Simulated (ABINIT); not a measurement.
# CuO (Tenorite): single point with PBEsol

The system is CuO (Tenorite).

```
CELL_PARAMETERS angstrom
2.34465 -1.71340 0.00000
2.34465 1.71340 0.00000
-0.86055 0.00000 5.05944
ATOMIC_POSITIONS crystal
Cu 0.50570 0.99000 0.49524
Cu 0.01154 0.50101 0.99728
O 0.40012 0.57752 0.76099
O 0.57635 0.41408 0.25814
```

The cell isn't the ideal one: atoms moved at random, drawn with an rms of 0.05 Å.

- Program: ABINIT 10.8.3 (patched build)
- Task: single point
- Functional: PBEsol
- Potentials or basis: JTH PAW PBE v2.0
- Cutoff: 707 eV
- k mesh: 10 × 10 × 5
- Occupations: fermi-dirac, width 0.05 eV
- Spin: no spin polarisation

The pressure is -1.6 GPa, the largest force is 1.592 eV/Å and the band gap on the k mesh is none (metal or under the smearing width). The valence electrons inside the program's atomic spheres are Cu 17.31, 17.32; O 4.49.

Forces in eV/Å, atoms in the order of the input:
```
Cu  -0.211  0.233  0.847
Cu  -1.102  0.506  0.798
O    0.895 -0.823 -1.027
O    0.418  0.084 -0.617
```

Stress tensor (GPa, compression positive):
```
-1.38 -0.01 -2.19
-0.01 -0.27  0.71
-2.19  0.71 -3.16
```

Levels at points of the mesh, in eV from the Fermi level:
```csv
k point,band 22,band 23,band 24,band 25,band 26,band 27,band 28,band 29
"(0.00, 0.00, 0.00)",-2.15,-2.05,-1.60,0.22,0.93,1.63,5.88,8.07
"(0.50, 0.00, 0.00)",-1.55,-1.46,-1.36,0.00,0.27,4.81,6.19,6.87
"(0.00, 0.50, 0.00)",-1.56,-1.46,-1.33,-0.11,0.36,4.76,6.17,6.84
"(0.50, 0.50, 0.00)",-2.06,-1.67,-1.18,-0.63,1.02,3.25,6.86,8.47
```

It took 9.8 min on 1 thread of Intel(R) Xeon(R) 6975P-C (Granite Rapids), on a shared host, peak memory 0.42 GiB.

Caveat: the PAW data sets were made with another functional, which shifts forces and pressure a little; the run has no spin polarisation; semilocal functionals often make such compounds metallic where correlation or magnetic order opens a gap, which also shifts bond lengths.
